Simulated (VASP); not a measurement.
## Al2O3 in VASP: the effect of strain

Crystal: Al2O3.

```xyz
5
Lattice="2.8843 -0.0577 0.0000 -1.4921 2.5267 0.0000 0.0000 0.0000 9.3368" Properties=species:S:1:pos:R:3 pbc="T T T"
Al    0.0000    0.0000    7.9363
Al    0.0000    0.0000    1.4004
O    -0.0333    1.6653    7.2610
O     1.4255    0.8038    0.0000
O    -0.0333    1.6653    2.0757
```

The cell comes from a database or a generator and needn't be the stable form of this composition.

The cell isn't the ideal one: strain = -0.04.

Alike in all runs:

* Program: VASP 6.6.1
* Task: single point
* Functional: PBE
* Potentials or basis: VASP PAW PBE potentials, release 64 (Al, O)
* Cutoff: 520 eV
* k mesh: 8 × 8 × 3
* Occupations: fermi-dirac, width 0.05 eV
* Spin: no spin polarisation
* Strain kind: shear_xy
* Further INCAR settings: ALGO = Normal; EDIFF = 1e-06; NBANDS = 20

Q: One run gave: largest force 0.01 eV/Å. Which strain did it use?
A. -0.04
B. 0.04
C. -0.02
D. 0
E. 0.02

A: D.

```csv
strain,largest force (eV/Å)
-0.04,0.55
-0.02,0.28
-0.01,0.14
0,0.01
0.01,0.14
0.02,0.28
0.04,0.55
```

Cost: 7 timed runs behind this (PBE single point; inputs of 5 atoms) took 13 to 38 s of wall time each (median 36 s), on one MPI rank of Intel Xeon 6975P-C (Granite Rapids). Launch command: `mpirun -np 1 vasp_std > vasp.out`. The hosts were shared with other jobs, which can slow a run.
